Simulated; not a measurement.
# Sr3Mg: energy along a strain

Sr3Mg, Pm-3m, a = 5.654 Å. The structure is a Materials Project entry; whether it is the stable form wasn't checked. The program: PBE, PAW, 420 eV, Γ-centred 8×8×8 mesh on 4 atoms, Gaussian smearing 0.15 eV; no spin polarisation. Cell vectors (Å): 5.654 0.000 0.000; 0.000 5.654 0.000; 0.000 0.000 5.654. The cell is strained by x per cent times the pattern (1 0 0 0 0 0) in the order xx yy zz yz xz xy (engineering shears), with fractional coordinates held. y is the free energy over the start, V0 = 45.193 Å³/atom.

```tsv
x (%)	y (meV/atom)
-2.00	1.12
-1.50	0.67
-1.00	0.34
-0.50	0.11
0.00	0.00
0.50	0.00
1.00	0.11
1.50	0.33
1.75	0.48
2.00	?
```

**Question.** Fit y = c1 x + c2 x² + c3 x³ to the other rows, get the stiffness along the pattern, and predict the missing energy.

**Answer.** Least squares on the rows shown. y = −0.1128 x + 0.2225 x² − 0.0005792 x³. The clamped-ion stiffness p·C·p = 2 × 2.225 eV × 160.2 / 45.193 Å³ = 15.8 GPa, which is C11 in these axes; c1 is there for the stress left in the start, which by itself gives a slope of -0.11 meV/atom per %. At x = 2.00 the fit asked for gives 0.66 meV/atom. The run gave 0.66 meV/atom, the same to the digits shown.

Cost: 10 runs of about 2.8 core-minutes in all, on Arm Neoverse V1 (shared hosts).